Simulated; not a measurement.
**A film clamped to a substrate in CsBr**

All numbers below come from DFT r2SCAN, scalar-relativistic, plane waves, PAW. Cutoff 500 eV, Γ-centred 6×6×6 k-points, Gaussian smearing of 0.05 eV. Spin–orbit coupling is left out, which matters for the heavy elements here. No spin polarisation. Energies are free energies at this smearing, counted from the undisturbed cell; pressure is positive in compression.

The undisturbed cell (as given, not relaxed at this level; it stands at 0.4 GPa):

```
Cs Br
1.0
     4.28600    0.00000    0.00000
     0.00000    4.28600    0.00000
     0.00000    0.00000    4.28600
Cs Br
1 1
Direct
  0.00000 0.00000 0.00000
  0.50000 0.50000 0.50000
```

The cell (2 atoms, V0 = 78.73 Å³) is strained by p along both x and y and by q along z, fractional coordinates fixed. τp = (1/V0) ∂E/∂p = (σxx + σyy)(1 + p)(1 + q) and τq = (1/V0) ∂E/∂q = σzz(1 + p)², with tension positive.

| p | q | ΔE (meV/atom) | τp (GPa) | τq (GPa) |
| --- | --- | --- | --- | --- |
| 0.000 | 0.000 | 0.00 | -0.87 | -0.43 |
| -0.015 | 0.000 | 5.64 | -2.22 | -0.75 |
| 0.015 | 0.000 | -0.93 | 0.34 | -0.18 |
| 0.000 | -0.015 | 2.53 | -1.17 | -0.95 |
| 0.000 | 0.015 | -0.70 | -0.59 | 0.05 |

Problem. Get the second derivatives of the energy density.

Solution. Central differences give A = ∂τp/∂p = 85 GPa (C11 + C22 + 2 C12), C = ∂τq/∂q = 33 GPa (C33) and the cross term B = ∂τq/∂p = 19.1 GPa (C13 + C23); ∂τp/∂q = 19.0 GPa must equal B, and any difference shows higher-order terms. The ions are clamped. In a cubic crystal C11 = C = 33, C12 = B/2 = 9.5 GPa and A should be 2(C11 + C12) = 85 GPa; the bulk modulus is (C11 + 2 C12)/3 = 17.4 GPa.

Problem. A film of this crystal grows with z along the normal on a substrate that imposes p. How does its thickness respond, and what does the misfit cost?

Solution. Count p and q from the stress-free cell. A free surface needs τq = 0, so q = −(B/C) p = -0.58 p. The energy density left is (A − B²/C) p²/2 = M p², with the biaxial modulus M = 37 GPa; a misfit of 1 % costs 0.91 meV/atom, against 1.05 meV/atom if the thickness were held.

At p = 0.030 the energies along q are 5.6 (q = -0.030), 3.1 (q = -0.015), 2.3 (q = 0.000), 3.2 (q = 0.015), 5.7 (q = 0.030) meV/atom.

Problem. Does the linear rule hold at this misfit?

Solution. A parabola through the lowest point and its neighbours has its minimum at q = -0.001, 2.3 meV/atom. With the stress left in the starting cell, τp0 and τq0, linear elasticity gives q = −(τq0 + Bp)/C = -0.004 and E = V0(τp0 p + τq0 q + Ap²/2 + Bpq + Cq²/2)/N = 2.9 meV/atom. The energies differ by more than a tenth, so the quadratic law fails here: the gap holds the anharmonic part, with some error from the wide steps. Cubic terms also shift the vertex of so wide a parabola.

Cost: 25 of the runs behind this (r2SCAN single point; inputs of 2 atoms) took 2.6 to 8.2 s of wall time each (median 3.8 s), on one thread of Arm Neoverse N1 or virtual AMD Turin (Zen 5). Launch command of the longest: `dft run input.yaml --threads 1 --pin off --max-ram 1228MiB --backend cpu --events-out ev --progress --plain --runs-dir out`. The hosts were shared with other jobs. The program was a development build.
